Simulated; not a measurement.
Density of states of NaAlO$_{2}$

```cif
data_structure
_symmetry_space_group_name_H-M 'P 1'
_symmetry_Int_Tables_number 1
_cell_length_a 5.6181
_cell_length_b 5.6181
_cell_length_c 5.6181
_cell_angle_alpha 29.912
_cell_angle_beta 29.912
_cell_angle_gamma 29.912
_cell_volume 39.05
loop_
_atom_site_label
_atom_site_type_symbol
_atom_site_fract_x
_atom_site_fract_y
_atom_site_fract_z
_atom_site_occupancy
Na1 Na 0.00000 0.00000 0.00000 1
Al1 Al 0.50000 0.50000 0.50000 1
O1 O 0.77049 0.77049 0.77049 1
O2 O 0.22951 0.22951 0.22951 1
```

The runs use the primitive cell with vectors (1.450, 0.837, 5.363), (-1.450, 0.837, 5.363), (0.000, -1.674, 5.363) Å, to which the k mesh refers.

Conventional cell: a = 2.900 Å, b = 2.900 Å, c = 16.088 Å, α = 90.00°, β = 90.00°, γ = 120.00°. Na (atom 1) is surrounded by 6 O at 2.37 Å. Al (atom 2) has 6 O at 1.96 Å as nearest neighbours. O (atom 3) has 3 Al at 1.96 Å as nearest neighbours.

Structure from Materials Project entry mp-7748 (possibly hypothetical), not relaxed further.

Method: DFT, PBEsol, all-electron LAPW, scalar-relativistic.

Numerical set-up: a Γ-centred 12×12×12 k mesh, Fermi–Dirac smearing of 0.01 eV, basis error target 1 meV/atom, no spin polarisation.

States per eV and cell, averaged over 0.6 eV, from -5.3 to 6.5 eV, with energies (bin centres) from the valence-band top; empty bins are left out. The partial columns, the largest 4 alone, are projections on Löwdin-orthogonalised atomic shells (those that the program's projection atoms carry: the occupied ones and, for some elements, an empty d or f shell; other empty shells have no column), summed over atoms of an element. Weights on diffuse s and p shells depend on that basis and aren't pure angular character.

```csv
E (eV),total,O 2p,Al 3p,Al 3s,Na 3s
-5.1,0.84,0.61,0.01,0.17,0.01
-4.5,1.51,1.09,0.09,0.24,0.01
-3.9,3.17,2.35,0.42,0.14,0.06
-3.3,0.98,0.77,0.13,0.02,0.01
-2.7,1.18,0.97,0.12,0.03,0.03
-2.1,2.07,1.76,0.19,0.03,0.05
-1.5,2.63,2.34,0.17,0.01,0.04
-0.9,3.65,3.47,0.05,0.01,0.04
-0.3,3.97,3.83,0.03,0.00,0.04
5.1,0.05,0.00,0.00,0.00,0.02
5.7,0.12,0.02,0.01,0.01,0.05
6.3,0.21,0.03,0.02,0.01,0.09
```

Which of the resolved shells contributes most in the top eV of the valence band?

O 2p, with 96 % of all states there; Al 3p follows with 1 %.

The run behind this (4 atoms in its input) needed 75 s of wall time on one thread (processor not recorded). The program was a development build.
